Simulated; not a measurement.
Input of a run:

Contents of input.yaml:

```yaml
crystal:
  lattice:
    - [-2.141, 2.141, 2.141]
    - [2.141, -2.141, 2.141]
    - [2.141, 2.141, -2.141]
  atoms:
    - { symbol: Na, position: [0.0, 0.0, 0.0] }
hamiltonian:
  xc: pbesol
  pseudopotentials: { kind: paw }
kpoints:
  mp_grid: { grid: [9, 9, 9] }
scf:
  occupations: { method: fermi_dirac, width: 0.05 }
output:
  forces: true
  stress: true
  eigenvalues: true
relax:
  f_tol: 0.01
  max_steps: 40
  cell: { stress_tol: 0.05, p_target: 30.0 }
```

Potentials or basis: built-in PAW.

Command:

```sh
$ dft run input.yaml --threads 2 --pin off --max-ram 5632MiB --backend cpu --events-out ev --progress --plain --runs-dir out
```

(1) Predict the band gap on the k mesh.

(2) Predict the space group after relaxing (to 0.05 Å).

(3) What does it give for the relaxed volume?

(4) Estimate the relaxed cell.

Answers

(1) none (metal or under the smearing width).

(2) Im-3m (No. 229).

(3) 15.98 Å³/atom.

(4) a = 2.748 Å, b = 2.748 Å, c = 2.748 Å, α = 109.47°, β = 109.47°, γ = 109.47°.

Caveat: the volume moved by over 15 %; the PAW data sets come from PBE, with cores solved anew for the run's functional, which leaves a small shift of forces and pressure.

The PBEsol cell relaxation behind this took 3.7 s of wall time on 2 threads of Arm Neoverse V2, with a peak memory of 0.27 GiB. The host was shared, and the program was a development build.
